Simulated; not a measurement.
# In2Se3 (P-1): further runs

One crystal, In2Se3, is run at these levels: LDA, PBE; tasks: relaxation of cell and atoms, single point.

All numbers are computed with an electronic-structure code; they aren't measurements. Logs are shortened: lines on timing, memory, paths and dates and some standing lists are left out, and cuts for length are marked.

### 1 The crystal as given

The typed cell holds 5 atoms: a = 3.975 Å, b = 3.976 Å, c = 9.864 Å, α = 89.81°, β = 89.90°, γ = 60.03°.

The cell comes from a database or a generator and needn't be the stable form of this composition.

### 2 Relaxation of cell and atoms, LDA, target pressure 10 GPa, at which the enthalpy is minimised

input.yaml reads:

```yaml
crystal:
  lattice:
    - [3.9754087609, 0.0, 0.0]
    - [1.986098734, 3.4440312671, 0.0]
    - [0.0164400351, 0.028333768, 9.864078364]
  atoms:
    - { symbol: In, position: [0.66684806, 0.66583123, 0.1896293] }
    - { symbol: In, position: [0.33315194, 0.33416877, 0.8103707] }
    - { symbol: Se, position: [0.6665612, 0.66881569, 0.67634528] }
    - { symbol: Se, position: [0.3334388, 0.33118431, 0.32365472] }
    - { symbol: Se, position: [0.0, 0.0, 0.0] }
hamiltonian:
  xc: lda
  pseudopotentials: { kind: paw }
kpoints:
  mp_grid: { grid: [6, 6, 3] }
scf:
  occupations: { method: fermi_dirac, width: 0.05 }
output:
  forces: true
  stress: true
  eigenvalues: true
relax:
  f_tol: 0.01
  max_steps: 40
  cell: { stress_tol: 0.05, p_target: 10.0 }
```

Potentials or basis: built-in PAW.

Launch:

```console
dft run input.yaml --threads 2 --pin off --max-ram 5632MiB --backend cpu --events-out ev --progress --plain --runs-dir out
```

Output:

```text
Warning: RAYON_NUM_THREADS=2 ignored (pool sized by the plan → 2); use --threads N
Engine: dft, aarch64-unknown-linux-gnu
Pseudopotentials: kind: paw
Pseudopotential: In, paw, valence charge 13, recommended cutoff 420 eV (normal), In.paw
Pseudopotential: Se, paw, valence charge 16, recommended cutoff 420 eV (normal), Se.paw
Functional definition: SPW92
  exchange = slater_x
  correlation = pw_c
Crystal: 5 atoms, lattice volume = 135.053 Å³
Basis set: ecut = 420 eV, 2667 PW (Γ)
Bands: 45, of which v1, the nominal top of the filled ones, is band 37 counted from 1 (36 counted from 0)
Symmetry: 2 space group operations
Space group: P-1 (ITA 2), of the structure as read, at distance tolerance 5.1e-5 Å
k-points: 56 of 108
Non-local potential: In, projectors of the file, l = 0: 2, l = 1: 2, l = 2: 2, l = 3: 2
Non-local potential: Se, projectors of the file, l = 0: 2, l = 1: 2, l = 2: 3, l = 3: 1
PAW form: soft (Blöchl's): semilocal exchange-correlation on the pseudo side does not see the compensation charge
PAW frozen core: In, regenerated for the run's functional, and the local potential with it (the file was generated under x = pbe(κ = 0.804, μ = 0.2195149727645171), c = pbe(β = 0.06672455060314922))
PAW frozen core: Se, regenerated for the run's functional, and the local potential with it (the file was generated under x = pbe(κ = 0.804, μ = 0.2195149727645171), c = pbe(β = 0.06672455060314922))
PAW one-centre angular grid: In, 590 points (default); XC on 64 Gauss nodes
PAW one-centre angular grid: Se, 590 points (default); XC on 64 Gauss nodes
Initial density: superposition of atomic densities (neutral atoms: chi_scale 0, normalization atom), corrected by the library's trained network
Initial wavefunctions: pseudopotential atomic-orbital guess
Functional: x = slater, c = lda
SCF iter   1: F=—  HF=-27066.345257 eV  |F-HF|=—  |Δ(HF+E_count)|=         —  Δρ=6.88e-3  dr2=4.27e-2  ethr=1.77e-3  ⟨swp⟩=6.2  Hψ=10095  notcnv=0  defer=12
preconditioner: auto → LDOS  [insulator: Δε(μ)=0.303 eV  Ē_g=13.764 eV  σ=0.050 eV  W_gap=0.62  n_scr=36 (ndim 8)  ℏωp=21.2 eV  f_vac=0.115  D(μ)=0.90/eV (n_scr^D=2)  ε∞_Penn≈3.4  β→1.0]
SCF iter   2: F=—  HF=-27066.339140 eV  |F-HF|=—  |Δ(HF+E_count)|=   6.12e-3  Δρ=3.80e-3  dr2=2.19e-2  ethr=5.77e-5  ⟨swp⟩=2.0  Hψ=4536  notcnv=0  defer=112
SCF iter   3: F=—  HF=-27066.330857 eV  |F-HF|=—  |Δ(HF+E_count)|=   8.28e-3  Δρ=6.14e-4  dr2=1.06e-3  ethr=2.97e-5  ⟨swp⟩=2.0  Hψ=3976  notcnv=0  defer=112
SCF iter   4: F=—  HF=-27066.330524 eV  |F-HF|=—  |Δ(HF+E_count)|=   3.34e-4  Δρ=1.71e-4  dr2=4.63e-5  ethr=1.43e-6  ⟨swp⟩=2.0  Hψ=4483  notcnv=0  defer=112
SCF iter   5: F=—  HF=-27066.330507 eV  |F-HF|=—  |Δ(HF+E_count)|=   1.67e-5  Δρ=2.51e-5  dr2=1.00e-6  ethr=6.26e-8  ⟨swp⟩=2.0  Hψ=3643  notcnv=0  defer=112
SCF iter   6: F=-27066.330507 eV  HF=-27066.330507 eV  |F-HF|=2.39e-8  |Δ(HF+E_count)|=   2.56e-7  Δρ=6.34e-6  dr2=6.09e-8  ethr=1.35e-10  ⟨swp⟩=9.7  Hψ=12336  notcnv=0
SCF 1 converged in 6 iterations: F = -27066.330507 eV  dr2 = 6.09e-8
relax step   1: F+E_penalty+E_count = -27066.33050661 eV  Δ(F+E_penalty+E_count) = +0.000e0 eV  max|allowed force component| = 1.279e-1 eV/Å  Δτ_max = 0.0000 Å  P = -2.692 GPa  Ω = 135.053 Å³  (6 SCF iters, dr2 threshold 1.00e-7 eV, accepted)
Crystal: 5 atoms, lattice volume = 116.553 Å³
Basis set: ecut = 420 eV, 2281 PW (Γ)
Initial density: handed on by an earlier stage of this run
Initial wavefunctions: those handed on with the density
iter 1 solved again at ethr=1.63e-4 eV; its pass at ethr=3.10e-3 eV (dr2=1.20e-1 eV) is discarded
SCF iter   1: F=—  HF=-27066.216330 eV  |F-HF|=—  |Δ(HF+E_count)|=         —  Δρ=6.32e-3  dr2=1.19e-1  ethr=1.63e-4  ⟨swp⟩=2.2  Hψ=12163  notcnv=0
preconditioner: auto → LDOS  [insulator: Δε(μ)=0.290 eV  Ē_g=14.485 eV  σ=0.050 eV  W_gap=0.74  n_scr=36 (ndim 8)  ℏωp=22.8 eV  f_vac=0.063  D(μ)=0.97/eV (n_scr^D=2)  ε∞_Penn≈3.5  β→1.0]
SCF iter   2: F=—  HF=-27066.233940 eV  |F-HF|=—  |Δ(HF+E_count)|=   1.76e-2  Δρ=6.17e-3  dr2=2.18e-1  ethr=1.61e-4  ⟨swp⟩=3.3  Hψ=4995  notcnv=0
[... 64 lines left out ...]
Initial wavefunctions: pseudopotential atomic-orbital guess (no wavefunctions were taken with the density)
iter 1 solved again at ethr=1.25e-8 eV; its pass at ethr=3.10e-3 eV (dr2=9.22e-6 eV) is discarded
SCF iter   1: F=—  HF=-27066.008620 eV  |F-HF|=—  |Δ(HF+E_count)|=         —  Δρ=1.94e-4  dr2=5.29e-6  ethr=1.25e-8  ⟨swp⟩=3.3  Hψ=16402  notcnv=0
preconditioner: auto → LDOS  [metal: Δε(μ)=0.023 eV  Ē_g=14.451 eV  σ=0.050 eV  W_gap=0.11  n_scr=36 (ndim 8)  ℏωp=24.0 eV  f_vac=0.016  D(μ)=1.78/eV (n_scr^D=4)  β→1.0]
SCF iter   2: F=—  HF=-27066.008621 eV  |F-HF|=—  |Δ(HF+E_count)|=   1.36e-6  Δρ=5.45e-5  dr2=2.35e-6  ethr=7.15e-9  ⟨swp⟩=2.0  Hψ=4598  notcnv=0
SCF iter   3: F=—  HF=-27066.008617 eV  |F-HF|=—  |Δ(HF+E_count)|=   4.36e-6  Δρ=1.59e-5  dr2=1.66e-7  ethr=3.18e-9  ⟨swp⟩=2.0  Hψ=4601  notcnv=0
SCF iter   4: F=—  HF=-27066.008617 eV  |F-HF|=—  |Δ(HF+E_count)|=   1.45e-7  Δρ=2.44e-6  dr2=2.82e-9  ethr=2.24e-10  ⟨swp⟩=2.0  Hψ=4598  notcnv=0
SCF iter   5: F=—  HF=-27066.008617 eV  |F-HF|=—  |Δ(HF+E_count)|=   2.20e-9  Δρ=4.90e-7  dr2=3.02e-10  ethr=3.82e-12  ⟨swp⟩=2.0  Hψ=4601  notcnv=0
SCF iter   6: F=-27066.008617 eV  HF=-27066.008617 eV  |F-HF|=1.09e-11  |Δ(HF+E_count)|=  1.38e-10  Δρ=9.55e-8  dr2=4.77e-12  ethr=1.00e-12  ⟨swp⟩=4.5  Hψ=9107  notcnv=0
SCF 8 converged in 6 iterations: F = -27066.008617 eV  dr2 = 4.77e-12
relax step   8: F+E_penalty+E_count = -27066.00861682 eV  Δ(F+E_penalty+E_count) = +4.671e-3 eV  max|allowed force component| = 9.143e-4 eV/Å  Δτ_max = 0.0000 Å  P = +9.982 GPa  Ω = 105.151 Å³  stress off target by 2.87e-2 GPa  SCF on the basis re-selected at this cell (its energy is not comparable with the rows above)  (6 SCF iters)
basis re-selected at this cell: Δ(F+E_penalty+E_count) = +4.671e-3 eV, ΔP = -0.011 GPa vs the last step (what re-selecting the basis moved, of the pressure what is left beyond the Pulay correction that the steps carried, after the strain that the cell walked since its last selection, with what the two solves' SCF thresholds leave and, on support functions, any second-order correction that the steps lacked; it is no measure of the basis error at this ecutwfc). The dense FFT grid was sized anew with the basis: this SCF ran on 27×27×60 points, the steps before it on 27×27×72, so part of this shift can come from that change (see relax.cell in the input reference). This SCF's stress stands 2.87e-2 GPa from its target on what of the cell is left free (relax.cell.stress_tol is 5.00e-2 GPa) and its largest allowed force component is 9.14e-4 eV/Å (relax.f_tol is 1.00e-2 eV/Å): within both
SCF converged after 6 iterations
Free energy (F): -27066.008617 eV
Harris-Foulkes:  -27066.008617 eV  (|F-HF|=1.09e-11)
Internal energy: -27065.995466 eV  (E = F + TS)
E sigma→0 (E₀):  -27066.002041 eV
Entropy (-TS):   -0.013151 eV (-2.630 meV/atom)
Fermi energy:    11.123217 eV
--- Per-component energies (eV) ---
  E_band       = -1032.341961
  E_kinetic    = 857.728891
  E_local      = -8718.735733  (includes V_loc(G=0)·N_el)
  E_nonlocal   = -1025.272527
  E_hartree    = 4163.933771
  E_xc         = -743.148906
  E_vxc        = -504.677285  (∫ρ·V_xc dr)
  E_paw        = -13514.068345  (= ΣΔE_a)
  E_vpaw       = 30.748963  (= ΣTr[D̂ρ^β])
  E_aug_tail   = -0.001780  (compensation charges beyond the density's cutoff)
  E_ewald      = -8093.651997
  E_core_change = 7.221160  (= ΣΔE_core)
  E_smearing   = -0.013151  (= −TS)
  E_closure    = -0.000000  (closes the sum)
  Σ components = -27066.008617   (vs F -27066.008617, Δ=0.00e0)
--- Forces (eV/Å), atoms counted from 1 ---
  atom   1  In    -0.00017716    -0.00028137    -0.00028152
  atom   2  In     0.00017716     0.00028137     0.00028152
  atom   3  Se    -0.00030798    -0.00062564    -0.00091426
  atom   4  Se     0.00030798     0.00062564     0.00091426
  atom   5  Se     0.00000000     0.00000000     0.00000000
  max |Σ_I F_I| component: 0.00e0 eV/Å
--- Stress (GPa, compression-positive) ---
        9.989791       0.002190      -0.002602
        0.002190       9.983233      -0.003605
       -0.002602      -0.003605       9.972567
  P = ⅓ Tr σ = 9.9819 GPa (99.819 kbar)
--- Band table (eV; the first three rows and the last of 56) ---
  k-point 0: bands = ["-36.7467", "-36.7467", "-36.7436", "-36.7414", "-36.7413", "-36.2604", "-36.2603", "-36.2597", "-36.2596", "-36.2580", "-36.2571", "-36.2537", "-36.2536", "-36.2515", "-36.2512", "-3.7664", "-3.4924", "-3.4922", "-3.4651", "-3.4650", "-3.4596", "-3.4275", "-3.3318", "-3.3316", "-3.3084", "-3.3082", "-2.5203", "-2.1280", "4.8340", "6.1103", "9.7581", "9.7606", "9.9677", "9.9766", "10.7018", "10.8212", "10.8231", "11.8931", "13.9222", "14.6081", "15.8269", "15.8318", "16.6028", "16.9127", "16.9158"]
  k-point 1: bands = ["-36.7468", "-36.7467", "-36.7436", "-36.7414", "-36.7413", "-36.2604", "-36.2603", "-36.2597", "-36.2596", "-36.2580", "-36.2571", "-36.2537", "-36.2536", "-36.2515", "-36.2512", "-3.6250", "-3.4938", "-3.4936", "-3.4677", "-3.4637", "-3.4635", "-3.4236", "-3.3318", "-3.3316", "-3.3085", "-3.3083", "-3.0067", "-1.7037", "4.1695", "7.3415", "9.3132", "9.6675", "9.6719", "10.1201", "10.1269", "10.7566", "10.7582", "12.8785", "13.8903", "14.6513", "15.5807", "15.5835", "16.8031", "17.4427", "17.4470"]
  k-point 2: bands = ["-36.7468", "-36.7467", "-36.7435", "-36.7414", "-36.7412", "-36.2606", "-36.2605", "-36.2595", "-36.2594", "-36.2579", "-36.2571", "-36.2536", "-36.2534", "-36.2516", "-36.2511", "-3.7643", "-3.6672", "-3.4726", "-3.4665", "-3.4465", "-3.3924", "-3.3814", "-3.3461", "-3.3237", "-3.3212", "-3.2985", "-2.0373", "-1.8003", "4.9151", "6.0937", "8.1434", "8.4220", "9.0090", "9.2092", "10.0032", "10.5489", "11.1011", "13.2084", "13.7644", "15.2059", "15.8576", "16.1511", "16.2961", "17.6252", "17.8228"]
  k-point 55: bands = ["-36.7469", "-36.7467", "-36.7433", "-36.7413", "-36.7408", "-36.2610", "-36.2607", "-36.2593", "-36.2588", "-36.2577", "-36.2569", "-36.2532", "-36.2526", "-36.2521", "-36.2510", "-4.1893", "-3.9253", "-3.4637", "-3.4277", "-3.4169", "-3.3921", "-3.3084", "-3.2715", "-3.2421", "-3.2340", "-2.1196", "-1.0726", "-0.6648", "3.7472", "5.2005", "5.5503", "7.4491", "7.7517", "7.9852", "8.7794", "10.4893", "10.5071", "11.1242", "13.1376", "14.3341", "15.8130", "16.0604", "16.6778", "17.5534", "19.3579"]
--- Relaxed structure (7 steps of the walk, 7 accepted, 1 SCFs on fresh bases) ---
  F+E_penalty+E_count = -27066.00861682 eV   max|allowed force component| = 9.143e-4 eV/Å   (the final SCF, on the basis selected at the relaxed cell)
  cell:  # Å, volume = 105.1513 Å³
    - [3.7702741124254535, 0.00046837521875312514, -0.002886611433920408]
    - [1.8840200318730669, 3.266562547491766, -0.005784403130303369]
    - [0.008432578938494435, 0.01443704683689073, 8.538480190038044]
  atoms:
    - { symbol: In, position: [0.6666675533884925, 0.6664483812234319, 0.20393658373725387] }
    - { symbol: In, position: [0.3333324466115073, 0.33355161877656825, 0.7960634162627462] }
    - { symbol: Se, position: [0.6666709662802517, 0.6671497718938284, 0.6353351694004131] }
    - { symbol: Se, position: [0.3333290337197481, 0.33285022810617165, 0.364664830599587] }
    - { symbol: Se, position: [0.0, 0.0, 0.0] }
```

It took 65 s on 2 threads of Arm Neoverse V2, shared host; peak memory 0.54 GiB.

Results:

* Free energy: -27066.0086 eV
* Relaxed volume: 21.03 Å³/atom
* Relaxed cell: a = 3.770 Å, b = 3.771 Å, c = 8.538 Å, α = 89.98°, β = 89.99°, γ = 60.02°
* Space group after relaxing (to 0.05 Å): P-3m1 (No. 164)
* Energy change on relaxing (the enthalpy is what falls): +64.4 meV/atom
* Ionic steps: 8
* Pressure after relaxing: 10.0 GPa
* Band gap on the k mesh: none (metal or under the smearing width)

Step by step:
```
step  energy change (eV)  largest force (eV/Å)  volume (Å³)
   1              0.0000                0.1279       135.05
   2              0.1457                0.8804       116.55
   3              0.2350                0.5425       109.16
   4              0.4256                0.1284       103.71
   5              0.3354                0.0899       104.89
   6              0.3213                0.0384       105.09
   7              0.3172                0.0007       105.15
   8              0.3219                0.0011       105.15
```

Final structure:
```
In Se
1.0
     3.77027    0.00047   -0.00289
     1.88402    3.26656   -0.00578
     0.00843    0.01444    8.53848
In Se
2 3
Direct
  0.66667 0.66645 0.20394
  0.33333 0.33355 0.79606
  0.66667 0.66715 0.63534
  0.33333 0.33285 0.36466
  0.00000 0.00000 0.00000
```

Caveat: the volume moved by over 15 %; the plane-wave basis is chosen anew once the cell has moved, so the energies of steps on either side of that aren't comparable; the PAW data sets come from PBE, with cores solved anew for the run's functional, which leaves a small shift of forces and pressure.

(Part 1 of 2 ends here.)
